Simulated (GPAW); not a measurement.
## SiO2 in GPAW: convergence with k mesh

Input of the first run (k mesh 2 × 2 × 2); the others differ in this setting and in those tied to it:

The input run.py:

```python
from ase.dft.bandgap import bandgap
from ase.io import read, write
from ase.units import GPa
from gpaw import GPAW, PW

atoms = read('POSCAR')

calc = GPAW(mode=PW(800),
            xc='PBE',
            kpts={'size': (2, 2, 2), 'gamma': True},
            occupations={'name': 'fermi-dirac', 'width': 0.05},
            nbands=30,
            convergence={'density': 1e-05, 'energy': 1e-05},
            maxiter=100,
            txt='gpaw.txt')
atoms.calc = calc
energy = atoms.get_potential_energy()
forces = atoms.get_forces()
stress = atoms.get_stress()
calc.write('gs.gpw')
write('result.traj', atoms)
print(f'Energy: {energy:.6f} eV')
print('Forces (eV/A):')
print(forces.round(4))
print('Stress (GPa):', (stress / GPa).round(3))
print('Fermi level:', round(calc.get_fermi_level(), 4), 'eV')
print(f'Gap: {bandgap(calc)[0]:.4f} eV, direct: {bandgap(calc, direct=True)[0]:.4f} eV')
```

POSCAR

```
SiO2
1.0
    4.2331690000      0.0000000000      0.0000000000
    0.0000000000      4.2331690000      0.0000000000
    0.0000000000      0.0000000000      2.6934950000
Si O
2 4
Direct
    0.0000000000      0.0000000000      0.0000000000
    0.5000000000      0.5000000000      0.5000000000
    0.8068390000      0.1931610000      0.5000000000
    0.3068390000      0.3068390000      0.0000000000
    0.1931610000      0.8068390000      0.5000000000
    0.6931610000      0.6931610000      0.0000000000
```

Potentials or basis: GPAW PAW data sets (gpaw-data 1.2.1), pw.

Command:

```sh
$ OMP_NUM_THREADS=1 python run.py
```

The cell comes from a database or a generator and needn't be the stable form of this composition.

Hardware: 1 thread of Arm Neoverse V1 (shared host).

| k mesh | energy less the tightest run, at zero smearing (meV/atom) | pressure (GPa) | largest force (eV/Å) | gap on the mesh (eV) | SCF cycles | CPU time (s) | peak memory (GiB) |
| --- | --- | --- | --- | --- | --- | --- | --- |
| 2 × 2 × 2 | 138.43 | 4.77 | 0.027 | 5.027 | 10 | 11 | 0.19 |
| 2 × 2 × 3 | 19.34 | 3.60 | 0.076 | 5.060 | 10 | 11 | 0.19 |
| 3 × 3 × 4 | 2.61 | 3.59 | 0.092 | 5.068 | 10 | 18 | 0.2 |
| 3 × 3 × 5 | 0.59 | 3.58 | 0.092 | 5.069 | 10 | 18 | 0.19 |
| 4 × 4 × 6 | 0.09 | 3.59 | 0.092 | 5.070 | 10 | 38 | 0.22 |
| 5 × 5 × 7 | 0.02 | 3.60 | 0.092 | 5.070 | 10 | 50 | 0.23 |
| 6 × 6 × 9 | 0.00 | 3.60 | 0.092 | 5.070 | 10 | 87 | 0.28 |
| 7 × 7 × 11 | 0.00 | 3.60 | 0.092 | 5.070 | 10 | 130 | 0.34 |
| 9 × 9 × 13 | 0.00 | 3.60 | 0.092 | 5.070 | 10 | 220 | 0.49 |

Against the tightest run, the energy stays within 1 meV/atom from 3 × 3 × 5 on; the pressure stays within 0.1 GPa from 2 × 2 × 3 on; the largest force stays within 0.005 eV/Å from 3 × 3 × 4 on; the gap on the mesh stays within 0.01 eV from 3 × 3 × 4 on. Meshes of other sizes hit other points, so gaps and Fermi surfaces needn't settle smoothly. The tightest run that finished is the yardstick and may itself not be fully converged.

Caveat, for the tightest run too: an odd mesh through Γ misses points on the zone boundary, where band edges often lie.
